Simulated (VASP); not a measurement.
Runs of VASP 6.6.1 on LiTaO3. The structure is trigonal, space group R3c (No. 161). The conventional cell has a = 5.154 Å, b = 5.154 Å, c = 13.783 Å, α = 90.00°, β = 90.00°, γ = 120.00°. Li (site symmetry 3) has 6 O at 2.04 to 2.29 Å as nearest neighbours. Ta (site symmetry 3) is surrounded by 6 O at 1.92 to 2.06 Å. Around O (site symmetry 1) lie 2 Ta at 1.92 to 2.06 Å and 1 Li at 2.04 Å. 

```csv
task,level,potentials or basis,cell,k mesh,cutoff (eV),grid for exact exchange (PRECFOCK),screening parameter,gap on the mesh (eV),pressure (GPa),largest force (eV/Å)
relaxation of the atoms,PBEsol,"VASP PAW PBE potentials, release 64 (Li_sv, Ta_pv, O)",atoms relaxed from: a relaxed cell with its volume scaled by 0.98,5 × 5 × 5,520,-,-,3.76,-,0.01
electric field gradients,HSE06,"VASP PAW PBE potentials, release 64 (Li_sv, Ta_pv, O)",as given,4 × 4 × 4,520,Fast,0.2 1/A,(b),-,0.15
relaxation of cell and atoms,PBEsol,"VASP PAW PBE potentials, release 64 (Li_sv, Ta_pv, O)",relaxed,5 × 5 × 5,600,-,-,3.72,0.0,0.01
electric field gradients,LDA,"VASP PAW LDA potentials, release 64 (Li_sv, Ta_pv, O)",as given,5 × 5 × 5,520,-,-,3.63,-,0.09
electric field gradients,PBEsol,"VASP PAW PBE potentials, release 64 (Li_sv, Ta_pv, O)",as given,5 × 5 × 5,600,-,-,3.69,(a),0.01
relaxation of the atoms,PBEsol,"VASP PAW PBE potentials, release 64 (Li_sv, Ta_pv, O)",atoms relaxed from: a relaxed cell with its volume scaled by 1.02,5 × 5 × 5,520,-,-,3.63,-,0.01
relaxation of the atoms,PBEsol,"VASP PAW PBE potentials, release 64 (Li_sv, Ta_pv, O)",atoms relaxed,5 × 5 × 5,520,-,-,3.69,-,-
```

Alike in all rows: no spin polarisation; smearing fermi-dirac 0.02 eV.

Question: Estimate the missing entries.

Answer: (a) -0.7; (b) 5.26.

Caveats: the cutoff is under 1.25 times the usual one of these potentials, so pressure, stress and relaxed cells hold a basis-set (Pulay) error; spin-orbit coupling is left out, which moves the levels of the heavy elements; the PAW data sets were made with another functional, which shifts forces and pressure a little (some runs); an odd mesh through Γ misses points on the zone boundary, where band edges often lie (some runs).

A k mesh can miss the band edges, and the runs leave out spin-orbit coupling on Ta.

Cost: 7 timed runs behind this (inputs of 10 atoms) needed 1.9 min to 3 h of wall time each (median 6.6 min), on one MPI rank of Intel Xeon Platinum 8259CL (Skylake/Cascade Lake). Among them: PBEsol relaxation (3 runs), 5.9 to 8.9 min each; PBEsol cell relaxation, 14 min. Launch command: `mpirun -np 1 vasp_std > vasp.out`. The times give a sense of scale, and aren't a controlled comparison. The hosts were shared with other jobs, which can slow a run.
